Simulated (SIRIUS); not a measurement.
SiF4 in SIRIUS: the effect of functional

The system is SiF4.

```
Si F
1.0
    -2.67526    2.67036    2.71876
     2.70237   -2.65545    2.73097
     2.67801    2.65820   -2.70385
Si F
1 4
Direct
  0.01900 0.00634 0.97946
  0.32750 0.34149 0.32796
  0.64654 0.99518 0.99543
  0.99511 0.94608 0.63028
  0.01185 0.71091 0.06687
```

The cell isn't the ideal one: all atoms moved at random.

Alike in all runs:

* Program: SIRIUS 7.12.0
* Task: single point
* Potentials or basis: PseudoDojo 0.4.1 PBE standard (scalar relativistic)
* Cutoff: 1152 eV
* Density cutoff: 4606 eV
* k mesh: 3 × 3 × 3
* Occupations: fermi-dirac, width 0.05 eV
* Spin: no spin polarisation

| functional | gap on the mesh (eV) | pressure (GPa) | largest force (eV/Å) |
| --- | --- | --- | --- |
| LDA | ? | ? | ? |
| PBE | 6.82 | 1.7 | 5.70 |
| PBEsol | 6.75 | 0.6 | 5.75 |
| RPBE | 6.99 | 3.2 | 5.72 |
| revPBE | 7.03 | 3.0 | 5.72 |
| BLYP | 6.84 | 3.1 | 5.65 |
| PW91 | 6.87 | 1.7 | 5.71 |
| AM05 | 6.87 | 1.3 | 5.78 |
| B97-D | 7.27 | 1.8 | 5.67 |
| WC | 6.87 | 0.9 | 5.75 |
| xPBE | 6.89 | 2.4 | 5.69 |

Question: What does the run with functional LDA give?

Answer: gap on the mesh 6.50 eV; pressure -1.0 GPa; largest force 5.74 eV/Å.

Caveats: all runs use coarse meshes; an odd mesh through Γ misses points on the zone boundary, where band edges often lie; the potentials were made for another functional, which shifts forces and pressure (some runs); forces of over 1 eV/Å show positions far from the minimum, so gaps and moduli don't describe the material at rest (some runs).

Run times: 11 timed runs behind this (inputs of 5 atoms) took 38 to 41 s of wall time each (median 39 s), on 4 threads of Intel Xeon Platinum 8175M (Skylake/Cascade Lake). Among them: LDA single point, 38 s; BLYP single point, 39 s; xPBE single point, 39 s; RPBE single point, 40 s; revPBE single point, 40 s; PW91 single point, 41 s. The times give a sense of scale, and aren't a controlled comparison. The hosts were shared with other jobs, which can slow a run.
